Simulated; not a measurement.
**PbI2: a single-point run**

The task is a single-point run on PbI2. The structure is shown as the input types it.

Program: an electronic-structure code. Level of theory: density functional or hybrid calculation with the settings of its input, plane waves (as first typed). These are calculated values, not measurements.

5 further runs of the same task are left out: 4 for a known fault of the program, 1 that didn't finish.

## (1) The system as given

It takes space group P-3m1 (No. 164, trigonal). The conventional cell has a = 4.566 Å, b = 4.566 Å, c = 7.041 Å, α = 90.00°, β = 90.00°, γ = 120.00°. Around Pb (site symmetry -3m) lie 6 I at 3.24 Å. I (site symmetry 3m) has 3 Pb at 3.24 Å as nearest neighbours.

As a file:

```
Pb I
1.0
     4.56573    0.00000    0.00000
    -2.28286    3.95403    0.00000
     0.00000    0.00000    7.04108
Pb I
1 2
Direct
  0.00000 0.00000 0.00000
  0.33333 0.66667 0.26678
  0.66667 0.33333 0.73322
```

## (2) The calculation

input.yaml

```yaml
crystal:
  lattice:
    - [4.5657260762, 0.0, 0.0]
    - [-2.2828630381, 3.9540347687, 0.0]
    - [0.0, 0.0, 7.0410822218]
  atoms:
    - { symbol: Pb, position: [0.0, 0.0, 0.0] }
    - { symbol: I, position: [0.3333333333, 0.6666666667, 0.266779406] }
    - { symbol: I, position: [0.6666666667, 0.3333333333, 0.733220594] }
kpoints:
  mp_grid: { grid: [6, 6, 4] }
hamiltonian:
  xc: r2scan
scf:
  occupations: { method: fixed }
  n_extra_bands: 4
  max_iter: 64
output:
  forces: true
  stress: true
  eigenvalues: true
basis:
  ecutrho_ratio: 2
```

On the command line:

```bash
$ dft run input.yaml --threads 4 --pin off --max-ram 3686MiB --backend cpu --events-out ev --progress --plain --runs-dir out
```

What happens when this is run?

The program finished normally, with warnings (cutoff below recommended). Its log warns: «basis.ecutrho_ratio = 2 (ecutrho = 1000 eV) is below the records' recommended 2000 eV»

Look at the input: basis.ecutrho_ratio is 2. The grid or cutoff for the density and potential is too coarse for the wavefunction basis: a density holds Fourier components up to twice the waves' wavevector.

To check: delete basis.ecutrho_ratio (the default then holds).

Cost: of two timed runs behind this (inputs of 3 atoms), the shorter took 11 s of wall time and the longer 14 s, on 4 threads (processor not recorded). For example: r2SCAN single point, 14 s. The program was a development build.
